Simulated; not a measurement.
# HgS (F-43m): settings compared

Aim: see how the results for HgS move with the level of theory and the settings. Levels: exchange-only PBE, PBE. Tasks: band structure, single point, equation of state.

Program: an electronic-structure code. These are calculated values, not measurements. Logs are shortened: lines on timing, memory, paths and dates and some standing lists are left out, and cuts for length are marked.

## Step 1: Starting point

It takes space group F-43m (No. 216, cubic). The conventional cell has a = 5.852 Å, b = 5.852 Å, c = 5.852 Å, α = 90.00°, β = 90.00°, γ = 90.00°. Around Hg (site symmetry -43m) lie 4 S at 2.53 Å. S (site symmetry -43m) is surrounded by 4 Hg at 2.53 Å.

Measurements of this composition are mostly on another form, of space group No. 152.

## Step 2: Band structure, exchange-only PBE

input.yaml reads:

```yaml
crystal:
  lattice:
    - [0.0, 2.92585, 2.92585]
    - [2.92585, 0.0, 2.92585]
    - [2.92585, 2.92585, 0.0]
  atoms:
    - { symbol: Hg, position: [0.0, 0.0, 0.0] }
    - { symbol: S, position: [0.75, 0.75, 0.75] }
hamiltonian:
  xc: { exchange: pbe, correlation: none }
  pseudopotentials: { kind: paw }
kpoints:
  mp_grid: { grid: [8, 8, 8] }
  band_path:
    path:
      - [[0.0, 0.0, 0.0], [0.5, 0.0, 0.5], [0.5, 0.25, 0.75], [0.375, 0.375, 0.75], [0.0, 0.0, 0.0], [0.5, 0.5, 0.5], [0.625, 0.25, 0.625], [0.5, 0.25, 0.75], [0.5, 0.5, 0.5], [0.375, 0.375, 0.75]]
      - [[0.625, 0.25, 0.625], [0.5, 0.0, 0.5]]
    npoints: 14
scf:
  occupations: { method: fermi_dirac, width: 0.05 }
  n_extra_bands: 6
output:
  forces: true
  stress: true
  eigenvalues: true
  fatbands: false
  write_density: true
  write_potential: true
  elf: true
  volumetric_format: npy
```

Potentials or basis: built-in PAW.

The run is started by

```sh
> dft run input.yaml --threads 2 --pin off --max-ram 5120MiB --backend cpu --events-out ev --progress --plain --runs-dir out
```

What it wrote:

```text
Warning: RAYON_NUM_THREADS=2 ignored (pool sized by the plan → 2); use --threads N
scf.n_extra_bands = 6 over 13 filled bands (N_el = 26.0): the run solves 19 bands
Engine: dft, x86_64-unknown-linux-gnu
Pseudopotentials: kind: paw
Pseudopotential: Hg, paw, valence charge 20, recommended cutoff 420 eV (normal), Hg.paw
Pseudopotential: S, paw, valence charge 6, recommended cutoff 420 eV (normal), S.paw
Functional definition: unnamed
  exchange = pbe_x
  correlation = 0
Crystal: 2 atoms, lattice volume = 50.094 Å³
Basis set: ecut = 420 eV, 941 PW (Γ), exchange–correlation on 60×60×60 points (8 copies of the dense FFT grid, shifted against one another)
Bands: 19, of which v1, the nominal top of the filled ones, is band 13 counted from 1 (12 counted from 0)
Symmetry: 24 space group operations
Space group: F-43m (ITA 216), of the structure as read, at distance tolerance 3.7e-5 Å
k-points: 29 of 512 (time reversal used)
Non-local potential: Hg, projectors of the file, l = 0: 3, l = 1: 2, l = 2: 2, l = 3: 1
Non-local potential: S, projectors of the file, l = 0: 2, l = 1: 2, l = 2: 2
PAW form: soft (Blöchl's): semilocal exchange-correlation on the pseudo side does not see the compensation charge
PAW frozen core: Hg, regenerated for the run's functional, and the local potential with it (the file was generated under x = pbe(κ = 0.804, μ = 0.2195149727645171), c = pbe(β = 0.06672455060314922))
PAW frozen core: S, regenerated for the run's functional, and the local potential with it (the file was generated under x = pbe(κ = 0.804, μ = 0.2195149727645171), c = pbe(β = 0.06672455060314922))
PAW one-centre angular grid: Hg, 590 points (default); XC on 64 Gauss nodes
PAW one-centre angular grid: S, 110 points (default); XC on 64 Gauss nodes
Initial density: superposition of atomic densities (neutral atoms: chi_scale 0, normalization atom), corrected by the library's trained network
Initial wavefunctions: pseudopotential atomic-orbital guess
Functional: x = pbe(κ = 0.804, μ = 0.2195149727645171), c = none
SCF iter   1: F=—  HF=-14564.648592 eV  |F-HF|=—  |Δ(HF+E_count)|=         —  Δρ=7.71e-3  dr2=3.02e-2  ethr=1.77e-3  ⟨swp⟩=5.9  Hψ=2763  notcnv=0  defer=9
preconditioner: auto → none  [insulator: Δε(μ)=0.758 eV  Ē_g=13.093 eV  σ=0.050 eV  W_gap=0.76  n_scr=14 (ndim 8)  ℏωp=22.3 eV  f_vac=0.120  D(μ)=0.06/eV (n_scr^D=0)  ε∞_Penn≈3.9]
SCF iter   2: F=—  HF=-14564.640793 eV  |F-HF|=—  |Δ(HF+E_count)|=   7.80e-3  Δρ=2.50e-3  dr2=5.08e-3  ethr=1.16e-4  ⟨swp⟩=2.0  Hψ=1147  notcnv=0  defer=43
SCF iter   3: F=—  HF=-14564.639279 eV  |F-HF|=—  |Δ(HF+E_count)|=   1.51e-3  Δρ=8.08e-4  dr2=1.68e-4  ethr=1.95e-5  ⟨swp⟩=2.0  Hψ=726  notcnv=0  defer=43
SCF iter   4: F=—  HF=-14564.639317 eV  |F-HF|=—  |Δ(HF+E_count)|=   3.80e-5  Δρ=1.51e-4  dr2=7.00e-6  ethr=6.47e-7  ⟨swp⟩=2.0  Hψ=773  notcnv=0  defer=43
SCF iter   5: F=—  HF=-14564.639313 eV  |F-HF|=—  |Δ(HF+E_count)|=   4.02e-6  Δρ=3.39e-5  dr2=2.31e-7  ethr=2.69e-8  ⟨swp⟩=2.8  Hψ=752  notcnv=0  defer=43
SCF iter   6: F=-14564.639313 eV  HF=-14564.639313 eV  |F-HF|=1.17e-8  |Δ(HF+E_count)|=   2.73e-7  Δρ=6.94e-6  dr2=1.51e-8  ethr=3.85e-10  ⟨swp⟩=12.3  Hψ=3800  notcnv=0
SCF 1 converged in 6 iterations: F = -14564.639313 eV  dr2 = 1.51e-8
NSCF: frozen V_eff on 142 k-points
SCF converged after 6 iterations
Free energy (F): -14564.639313 eV
Harris-Foulkes:  -14564.639313 eV  (|F-HF|=1.17e-8)
Internal energy: -14564.638692 eV  (E = F + TS)
E sigma→0 (E₀):  -14564.639003 eV
Entropy (-TS):   -0.000621 eV (-0.310 meV/atom)
Fermi energy:    9.868343 eV
--- Per-component energies (eV) ---
  E_band       = -452.971229
  E_kinetic    = 710.365823
  E_local      = -3419.040344  (includes V_loc(G=0)·N_el)
  E_nonlocal   = 94.756968
  E_hartree    = 1455.014876
  E_xc         = -291.452135
  E_vxc        = -320.089594  (∫ρ·V_xc dr)
  E_paw        = -10418.232547  (= ΣΔE_a)
  E_vpaw       = -429.000018  (= ΣTr[D̂ρ^β])
  E_aug_tail   = 0.000950  (compensation charges beyond the density's cutoff)
  E_ewald      = -2696.337119
  E_core_change = 0.284835  (= ΣΔE_core)
  E_smearing   = -0.000621  (= −TS)
  E_closure    = -0.000000  (closes the sum)
  Σ components = -14564.639313   (vs F -14564.639313, Δ=0.00e0)
--- Forces (eV/Å), atoms counted from 1 ---
  atom   1  Hg    -0.00000000     0.00000000     0.00000000
  atom   2  S      0.00000000     0.00000000     0.00000000
  max |Σ_I F_I| component: 2.31e-16 eV/Å
--- Stress (GPa, compression-positive) ---
       14.331043       0.000000      -0.000000
        0.000000      14.331043       0.000000
       -0.000000       0.000000      14.331043
  P = ⅓ Tr σ = 14.3310 GPa (143.310 kbar)
--- Band table (eV; the first three rows and the last of 29) ---
  k-point 0: bands = ["-104.2872", "-52.7486", "-52.7486", "-52.7486", "-3.4773", "2.7746", "2.7746", "2.7746", "3.6881", "3.6881", "9.3196", "9.8106", "9.8106", "9.8106", "15.8209", "15.8209", "15.8209", "19.9001", "21.3065"]
  k-point 1: bands = ["-104.2872", "-52.7487", "-52.7486", "-52.7486", "-3.4012", "2.7992", "2.8121", "2.8121", "3.6854", "3.6854", "8.3048", "9.6596", "9.6596", "10.5754", "15.4504", "16.0241", "16.0241", "20.7261", "20.7261"]
  k-point 2: bands = ["-104.2872", "-52.7490", "-52.7487", "-52.7487", "-3.2124", "2.8947", "2.8947", "2.9447", "3.6946", "3.6946", "6.8748", "9.3105", "9.3105", "11.1821", "15.4290", "16.3966", "16.3966", "20.4227", "20.4227"]
  k-point 28: bands = ["-104.2872", "-52.7493", "-52.7492", "-52.7490", "-2.7528", "3.1132", "3.2693", "3.5490", "3.6308", "4.4558", "4.6773", "6.9984", "7.5029", "13.5734", "15.1640", "16.5733", "17.7714", "20.3824", "22.4127"]
```

It took 1.9 s on 2 threads of INTEL XEON PLATINUM 8581C at 2.30GHz (Emerald Rapids), shared host; peak memory 0.41 GiB.

Results:

```
Free energy            : -14564.6393 eV
Pressure               : 14.3 GPa
Band gap on the k mesh : none (metal or under the smearing width)
```

Levels at the corners of the path, in eV from the Fermi level:
```csv
point,band 10,band 11,band 12,band 13,band 14,band 15,band 16,band 17
Γ,-6.18,-0.55,-0.06,-0.06,-0.06,5.95,5.95,5.95
X,-5.76,-4.89,-2.39,-2.39,3.15,3.43,8.50,10.16
W,-5.41,-5.19,-2.87,-2.37,3.71,5.30,6.70,7.90
K,-5.55,-5.14,-2.92,-1.94,3.25,4.68,8.13,8.44
Γ,-6.18,-0.55,-0.06,-0.06,-0.06,5.95,5.95,5.95
L,-5.78,-5.56,-1.03,-1.03,1.52,6.70,6.70,6.89
U,-5.55,-5.14,-2.92,-1.94,3.25,4.68,8.13,8.44
W,-5.41,-5.19,-2.87,-2.37,3.71,5.30,6.70,7.90
L,-5.78,-5.56,-1.03,-1.03,1.52,6.70,6.70,6.89
K,-5.55,-5.14,-2.92,-1.94,3.25,4.68,8.13,8.44
U,-5.55,-5.14,-2.92,-1.94,3.25,4.68,8.13,8.44
X,-5.76,-4.89,-2.39,-2.39,3.15,3.43,8.50,10.16
```

Caveat: spin-orbit coupling is left out, which moves the levels of the heavy elements; the PAW data sets come from PBE, with cores solved anew for the run's functional, which leaves a small shift of forces and pressure.

## Step 3: Band structure, PBE

input.yaml, as its differences from that of step 2:

```diff
@@ -9,4 +9,4 @@
 hamiltonian:
-  xc: { exchange: pbe, correlation: none }
-  pseudopotentials: { kind: paw }
+  xc: pbe
+  pseudopotentials: { kind: paw, partial_waves: polarizable }
 kpoints:
@@ -25,6 +25,2 @@
   eigenvalues: true
-  fatbands: false
-  write_density: true
-  write_potential: true
-  elf: true
-  volumetric_format: npy
+  fatbands: true
```

Potentials or basis: built-in PAW polarizable.

The run is started by

```sh
> dft run input.yaml --threads 2 --pin off --max-ram 5120MiB --backend cpu --events-out ev --progress --plain --runs-dir out
```

What it wrote:

```text
Warning: RAYON_NUM_THREADS=2 ignored (pool sized by the plan → 2); use --threads N
scf.n_extra_bands = 6 over 13 filled bands (N_el = 26.0): the run solves 19 bands
Engine: dft, x86_64-unknown-linux-gnu
Pseudopotentials: kind: paw
Pseudopotential: Hg, paw, valence charge 20, recommended cutoff 420 eV (normal), Hg.paw
Pseudopotential: S, paw, valence charge 6, recommended cutoff 420 eV (normal), S.paw
Functional definition: PBE
  parameter kappa = 0.804
  parameter beta = 0.06672455060314922
  exchange = pbe_x(kappa = kappa, mu = beta*pi^2/3)
  correlation = pbe_c(beta = beta)
Crystal: 2 atoms, lattice volume = 50.094 Å³
Basis set: ecut = 420 eV, 941 PW (Γ), exchange–correlation on 60×60×60 points (8 copies of the dense FFT grid, shifted against one another)
Bands: 19, of which v1, the nominal top of the filled ones, is band 13 counted from 1 (12 counted from 0)
Symmetry: 24 space group operations
Space group: F-43m (ITA 216), of the structure as read, at distance tolerance 3.7e-5 Å
k-points: 29 of 512 (time reversal used)
Non-local potential: Hg, projectors of the file, l = 0: 3, l = 1: 2, l = 2: 2, l = 3: 1
Non-local potential: S, projectors of the file, l = 0: 2, l = 1: 2, l = 2: 2
PAW form: soft (Blöchl's): semilocal exchange-correlation on the pseudo side does not see the compensation charge
PAW one-centre angular grid: Hg, 590 points (default); XC on 64 Gauss nodes
PAW one-centre angular grid: S, 110 points (default); XC on 64 Gauss nodes
Initial density: superposition of atomic densities (neutral atoms: chi_scale 0, normalization atom), corrected by the library's trained network
Initial wavefunctions: pseudopotential atomic-orbital guess
Functional: x = pbe(κ = 0.804, μ = 0.2195149727645171), c = pbe(β = 0.06672455060314922)
Partial waves of S: polarizable
Partial waves of Hg: polarizable
SCF iter   1: F=—  HF=-14715.764445 eV  |F-HF|=—  |Δ(HF+E_count)|=         —  Δρ=9.84e-4  dr2=5.95e-4  ethr=1.77e-3  ⟨swp⟩=5.9  Hψ=2754  notcnv=0  defer=8
preconditioner: auto → none  [insulator: Δε(μ)=0.795 eV  Ē_g=13.204 eV  σ=0.050 eV  W_gap=0.76  n_scr=14 (ndim 8)  ℏωp=22.3 eV  f_vac=0.120  D(μ)=0.06/eV (n_scr^D=0)  ε∞_Penn≈3.8]
SCF iter   2: F=—  HF=-14715.764829 eV  |F-HF|=—  |Δ(HF+E_count)|=   3.84e-4  Δρ=4.96e-4  dr2=1.02e-4  ethr=2.29e-6  ⟨swp⟩=2.6  Hψ=1206  notcnv=0  defer=18
SCF iter   3: F=—  HF=-14715.764840 eV  |F-HF|=—  |Δ(HF+E_count)|=   1.12e-5  Δρ=2.02e-4  dr2=1.08e-5  ethr=3.91e-7  ⟨swp⟩=2.0  Hψ=745  notcnv=0  defer=18
SCF iter   4: F=—  HF=-14715.764868 eV  |F-HF|=—  |Δ(HF+E_count)|=   2.81e-5  Δρ=5.52e-5  dr2=7.56e-7  ethr=4.14e-8  ⟨swp⟩=2.0  Hψ=753  notcnv=0  defer=18
iter 5 did not close the SCF: its close was put off for the readings that it lacked (scf_convergence_deferred on its scf_iter line)
SCF iter   5: F=-14715.764871 eV  HF=-14715.764871 eV  |F-HF|=5.50e-8  |Δ(HF+E_count)|=   2.86e-6  Δρ=6.49e-6  dr2=1.17e-8  ethr=2.91e-9  ⟨swp⟩=2.0  Hψ=770  notcnv=0  defer=18
SCF iter   6: F=-14715.764871 eV  HF=-14715.764871 eV  |F-HF|=1.56e-9  |Δ(HF+E_count)|=   6.10e-8  Δρ=1.35e-6  dr2=5.52e-10  ethr=4.49e-11  ⟨swp⟩=6.1  Hψ=2319  notcnv=0
SCF 1 converged in 6 iterations: F = -14715.764871 eV  dr2 = 5.52e-10
NSCF: frozen V_eff on 142 k-points
SCF converged after 6 iterations
Free energy (F): -14715.764871 eV
Harris-Foulkes:  -14715.764871 eV  (|F-HF|=1.56e-9)
Internal energy: -14715.764253 eV  (E = F + TS)
E sigma→0 (E₀):  -14715.764562 eV
Entropy (-TS):   -0.000618 eV (-0.309 meV/atom)
Fermi energy:    8.390992 eV
--- Per-component energies (eV) ---
  E_band       = -493.065462
  E_kinetic    = 709.960520
  E_local      = -3428.513832  (includes V_loc(G=0)·N_el)
  E_nonlocal   = 101.515253
  E_hartree    = 1458.980356
  E_xc         = -317.124284
  E_vxc        = -349.228241  (∫ρ·V_xc dr)
  E_paw        = -10544.246101  (= ΣΔE_a)
  E_vpaw       = -444.760126  (= ΣTr[D̂ρ^β])
  E_aug_tail   = 0.000954  (compensation charges beyond the density's cutoff)
  E_ewald      = -2696.337119
  E_smearing   = -0.000618  (= −TS)
  E_closure    = -0.000000  (closes the sum)
  Σ components = -14715.764871   (vs F -14715.764871, Δ=0.00e0)
--- Forces (eV/Å), atoms counted from 1 ---
  atom   1  Hg    -0.00000000    -0.00000000    -0.00000000
  atom   2  S      0.00000000     0.00000000     0.00000000
  max |Σ_I F_I| component: 2.41e-16 eV/Å
--- Stress (GPa, compression-positive) ---
        4.254846       0.000000      -0.000000
       -0.000000       4.254846       0.000000
       -0.000000       0.000000       4.254846
  P = ⅓ Tr σ = 4.2548 GPa (42.548 kbar)
--- Band table (eV; the first three rows and the last of 29) ---
  k-point 0: bands = ["-105.8786", "-54.3547", "-54.3547", "-54.3547", "-4.9507", "1.2317", "1.2317", "1.2317", "2.1460", "2.1460", "7.8897", "8.3336", "8.3336", "8.3336", "14.3337", "14.3337", "14.3337", "18.3043", "19.7816"]
  k-point 1: bands = ["-105.8786", "-54.3548", "-54.3547", "-54.3547", "-4.8745", "1.2585", "1.2689", "1.2689", "2.1433", "2.1433", "6.8390", "8.1817", "8.1817", "9.1318", "13.9472", "14.5395", "14.5395", "19.1918", "19.1918"]
  k-point 2: bands = ["-105.8786", "-54.3552", "-54.3548", "-54.3548", "-4.6854", "1.3511", "1.3511", "1.4096", "2.1523", "2.1523", "5.3901", "7.8313", "7.8313", "9.7449", "13.9199", "14.9137", "14.9137", "18.8844", "18.8844"]
  k-point 28: bands = ["-105.8786", "-54.3554", "-54.3553", "-54.3551", "-4.2260", "1.5722", "1.7222", "2.0179", "2.0850", "2.9249", "3.1800", "5.5089", "6.0081", "12.1604", "13.6343", "15.0872", "16.2057", "18.9520", "20.9148"]
```

fatbands.tsv:

```text
# ik	k_distance	band	e_minus_ef	hg0_l0_5S	hg0_l0_6S	hg0_l1_5P	hg0_l2_5D	s1_l0_3S	s1_l1_3P
# fermi_ev = 8.390992
# lock_threshold_ev = 1e-12
# [0, 0, 0] at k_distance = 0.000000
# [0.5, 0, 0.5] at k_distance = 1.073737
# [0.5, 0.25, 0.75] at k_distance = 1.610605
# [0.375, 0.375, 0.75] at k_distance = 1.990228
# [0, 0, 0] at k_distance = 3.129098
# [0.5, 0.5, 0.5] at k_distance = 4.058981
# [0.625, 0.25, 0.625] at k_distance = 4.716508
# [0.5, 0.25, 0.75] at k_distance = 5.096132
# [0.5, 0.5, 0.5] at k_distance = 5.855378
# [0.375, 0.375, 0.75] at k_distance = 6.512905
# [0.625, 0.25, 0.625] at k_distance = 6.512905
# [0.5, 0, 0.5] at k_distance = 6.892528
# jumps = 127
# n_points = 142
0	0.000000	0	-114.269584	0.998200	0.000690	0.000000	0.000000	0.001110	0.000000
0	0.000000	1	-62.745697	0.000000	0.000000	0.998961	0.000003	0.000000	0.001034
0	0.000000	2	-62.745697	0.000000	0.000000	0.998961	0.000003	0.000000	0.001034
0	0.000000	3	-62.745697	0.000000	0.000000	0.998961	0.000003	0.000000	0.001034
0	0.000000	4	-13.341728	0.001780	0.298057	0.000000	0.000000	0.696594	0.000000
0	0.000000	5	-7.159253	0.000000	0.000000	0.000130	0.836951	0.000000	0.161103
[... 2524 lines left out ...]
133	6.675601	2	-62.746133	0.000000	0.000000	0.995539	0.000005	0.000064	0.004390
133	6.675601	3	-62.746046	0.000000	0.000000	0.995914	0.000002	0.000000	0.004082
133	6.675601	4	-12.617727
```

It took 2.3 s on 2 threads of INTEL XEON PLATINUM 8581C at 2.30GHz (Emerald Rapids), shared host; peak memory 0.44 GiB.

Results:

| Item | Value |
| --- | --- |
| Free energy | -14715.7649 eV |
| Pressure | 4.3 GPa |
| Band gap on the k mesh | none (metal or under the smearing width) |

Levels at the corners of the path, in eV from the Fermi level:
| point | band 10 | band 11 | band 12 | band 13 | band 14 | band 15 | band 16 | band 17 |
| --- | --- | --- | --- | --- | --- | --- | --- | --- |
| Γ | -6.24 | -0.50 | -0.06 | -0.06 | -0.06 | 5.94 | 5.94 | 5.94 |
| X | -5.81 | -4.92 | -2.39 | -2.39 | 3.18 | 3.37 | 8.45 | 10.19 |
| W | -5.47 | -5.21 | -2.88 | -2.38 | 3.77 | 5.24 | 6.70 | 7.81 |
| K | -5.60 | -5.16 | -2.93 | -1.95 | 3.28 | 4.65 | 8.06 | 8.44 |
| Γ | -6.24 | -0.50 | -0.06 | -0.06 | -0.06 | 5.94 | 5.94 | 5.94 |
| L | -5.84 | -5.57 | -1.04 | -1.04 | 1.55 | 6.68 | 6.68 | 6.87 |
| U | -5.60 | -5.16 | -2.93 | -1.95 | 3.28 | 4.65 | 8.06 | 8.44 |
| W | -5.47 | -5.21 | -2.88 | -2.38 | 3.77 | 5.24 | 6.70 | 7.81 |
| L | -5.84 | -5.57 | -1.04 | -1.04 | 1.55 | 6.68 | 6.68 | 6.87 |
| K | -5.60 | -5.16 | -2.93 | -1.95 | 3.28 | 4.65 | 8.06 | 8.44 |
| U | -5.60 | -5.16 | -2.93 | -1.95 | 3.28 | 4.65 | 8.06 | 8.44 |
| X | -5.81 | -4.92 | -2.39 | -2.39 | 3.18 | 3.37 | 8.45 | 10.19 |

Caveat: spin-orbit coupling is left out, which moves the levels of the heavy elements.

## Step 4: Single point, PBE, 23.54 Å³/atom (volume scaled by 0.94)

input.yaml reads:

```yaml
crystal:
  lattice:
    - [0.0, 2.8661220162, 2.8661220162]
    - [2.8661220162, 0.0, 2.8661220162]
    - [2.8661220162, 2.8661220162, 0.0]
  atoms:
    - { symbol: Hg, position: [0.0, 0.0, 0.0] }
    - { symbol: S, position: [0.75, 0.75, 0.75] }
hamiltonian:
  xc: pbe
  pseudopotentials: { kind: nc }
kpoints:
  mp_grid: { grid: [8, 8, 8] }
scf:
  occupations: { method: fermi_dirac, width: 0.05 }
output:
  forces: true
  stress: true
  eigenvalues: true
```

Potentials or basis: NC with PseudoDojo standard (PBE files).

The run is started by

```sh
> dft run input.yaml --threads 2 --pin off --max-ram 5120MiB --backend cpu --events-out ev --progress --plain --runs-dir out
```

It took 1.4 s on 2 threads of INTEL XEON PLATINUM 8581C at 2.30GHz (Emerald Rapids), shared host; peak memory 0.43 GiB.

It converged, with:

* Free energy: -4830.3024 eV
* Pressure: 9.3 GPa
* Band gap on the k mesh: none (metal or under the smearing width)

[end of part 1 of 2]
